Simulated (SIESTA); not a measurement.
Runs of SIESTA 5.4.2 on SiS2. Symmetry: I-42d, No. 122, tetragonal system. Conventional cell: a = 5.559 Å, b = 5.559 Å, c = 8.674 Å, α = 90.00°, β = 90.00°, γ = 90.00°. S (site symmetry 2) has 2 Si at 2.14 Å as nearest neighbours. Si (site symmetry -4) has 4 S at 2.14 Å as nearest neighbours. The cell comes from a database or a generator and needn't be the stable form of this composition.

```tsv
task	level	potentials or basis	k mesh	gap on the mesh (eV)	pressure (GPa)	V0 of scaled cells (Å³/atom)	B0 (GPa)	largest force (eV/Å)
band structure	LDA	PseudoDojo 0.4 standard (LDA files), DZP (energy shift 0.003 Ry)	7 × 7 × 7	2.97	-0.5	-	-	0.38
equation of state	LDA	PseudoDojo 0.4 standard (LDA files), DZP (energy shift 0.003 Ry)	5 × 5 × 5	-	-	22.20	(b)	-
equation of state	PBEsol	PseudoDojo 0.4 standard (PBEsol files), DZP (energy shift 0.003 Ry)	5 × 5 × 5	-	-	(a)	(c)	-
band structure	PBEsol	PseudoDojo 0.4 standard (PBEsol files), DZP (energy shift 0.003 Ry)	7 × 7 × 7	3.03	1.4	-	-	0.52
```

Alike in all rows: no spin polarisation; cell as given; smearing fermi-dirac 0.05 eV; grid cutoff 500 Ry; energy shift 0.003 Ry.

Question: Fill in the values left out.

Answer: (a) 22.75; (b) 81; (c) 77.

Caveats: the basis of atomic orbitals isn't converged, which shifts pressures, moduli and gaps; the cell was scaled at fixed shape and fractional positions, which overstates the stiffness of a crystal with free parameters, most of all of layers and chains (some runs).

A k mesh can miss the band edges.

Not every run made on this cell is shown here.

Wall time of the runs with 6 atoms in the input: LDA band structure, 36 s; PBEsol band structure, 37 s; LDA equation of state, 3.8 min; PBEsol equation of state, 3.9 min. They ran on one thread of Arm Neoverse V2. The times give a sense of scale, and aren't a controlled comparison. The hosts were shared with other jobs.
